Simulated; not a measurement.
## Notes on K$_{4}$BeP$_{2}$

```
P K Be
1.0
     5.59679    0.00000    0.00000
    -2.79839    4.84696    0.00000
     0.00000   -3.23131    8.39051
P K Be
2 4 1
Direct
  0.07885 0.15770 0.23655
  0.92115 0.84230 0.76345
  0.37662 0.75324 0.12986
  0.62338 0.24676 0.87014
  0.20862 0.41724 0.62586
  0.79138 0.58276 0.37414
  0.00000 0.00000 0.00000
```

Single point with PBE, no spin polarisation. Cutoff 420 eV, PAW datasets, 6×6×6 Γ-centred k mesh, fermi-dirac filling (width 0.1 eV).

- Charges: Bader charges in e: K +0.73, Be +1.43, P -2.17. In the mean Be gives up most and P takes most.
- Forces: The largest is on P1 (and as large on other atoms): 0.13 eV/Å, components (0.00, 0.00, 0.13). It makes 180° with the line to a nearest neighbour, Be7 at 1.98 Å, pointing away from it.
- Formation energy: -0.40 eV an atom against the elements' usual phases (free molecules for gases, crystals otherwise, with no correction for O₂ or N₂), so it is bound against them; other compounds may still compete. Relaxing would lower it.
- Electronic structure: The gap is 1.15 eV, indirect (the least direct gap found is 1.19 eV).

Origin: a database entry at a rescaled volume.

Timing: the run behind this (7 atoms in its input) took 68 s of wall time on one thread (processor not recorded). The program was a development build.
